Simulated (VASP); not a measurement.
Wanted: the native input for a VASP 6.6.1 run.

| Property | Result |
| --- | --- |
| Task | relaxation of cell and atoms |
| Functional | RPBE |
| Dispersion | D4 |
| Potentials or basis | VASP PAW PBE potentials, release 64 (Sn_d, Sr_sv, O) |
| Cutoff | 600 eV |
| k mesh | 5 × 5 × 5 |
| Occupations | fermi-dirac, width 0.05 eV |
| Spin | no spin polarisation |
| Further INCAR settings | ALGO = Normal; EDIFF = 1e-06; IBRION = 2; EDIFFG = -0.01; NSW = 40; ISIF = 3 |

The structure of Sr3SnO lies in POSCAR:

```
Sr3SnO
1.0
    5.1200000000      0.0000000000      0.0000000000
    0.0000000000      5.1200000000      0.0000000000
    0.0000000000      0.0000000000      5.1200000000
Sn Sr O
1 3 1
Direct
    0.0000000000      0.0000000000      0.0000000000
    0.5000000000      0.5000000000      0.0000000000
    0.5000000000      0.0000000000      0.5000000000
    0.0000000000      0.5000000000      0.5000000000
    0.5000000000      0.5000000000      0.5000000000
```

The input as run:

INCAR

```
SYSTEM = Sr3SnO
PREC     = Accurate       ! precision mode
ENCUT    = 600            ! plane-wave cutoff, eV
EDIFF    = 1E-6           ! SCF threshold, eV
ISMEAR   = -1             ! smearing method
SIGMA    = 0.05           ! smearing width, eV
LREAL    = .False.        ! projectors in reciprocal space
LASPH    = .True.         ! aspherical terms in the spheres
NELM     = 60             ! most SCF steps
ALGO     = Normal         ! electronic algorithm
ISIF     = 3              ! what is computed and relaxed
LWAVE    = .False.        ! write WAVECAR
LCHARG   = .False.        ! write CHGCAR
GGA      = RP             ! functional
IVDW     = 13             ! dispersion correction
IBRION   = 2              ! ionic algorithm
NSW      = 40             ! ionic steps
EDIFFG   = -0.01          ! ionic threshold
```

KPOINTS

```
Automatic mesh
0
Gamma
  5 5 5
  0 0 0
```

Potentials or basis: VASP PAW PBE potentials, release 64 (Sn_d, Sr_sv, O).

Run with:

```bash
$ cat potpaw_PBE.64/Sn_d/POTCAR potpaw_PBE.64/Sr_sv/POTCAR potpaw_PBE.64/O/POTCAR > POTCAR
$ mpirun -np 1 vasp_std > vasp.out
```

Results of the run:

| Item | Value |
| --- | --- |
| Relaxed volume | 27.78 Å³/atom |
| Relaxed cell | a = 5.179 Å, b = 5.179 Å, c = 5.179 Å, α = 90.00°, β = 90.00°, γ = 90.00° |
| Space group after relaxing (to 0.05 Å) | Pm-3m (No. 221) |
| Energy gained by relaxing | 4.4 meV/atom |
| Ionic steps | 3 |
| Pressure after relaxing | 0.0 GPa |
| Band gap on the k mesh | none (metal or under the smearing width) |
| Dispersion energy per atom | -0.309 eV |

Caveat: the PAW data sets were made with another functional, which shifts forces and pressure a little; pairwise dispersion overbinds metals, which lowers pressure and volume.

It took 97 s on 1 thread of Intel(R) Xeon(R) Platinum 8488C (Sapphire Rapids), on a shared host, peak memory 0.29 GiB.
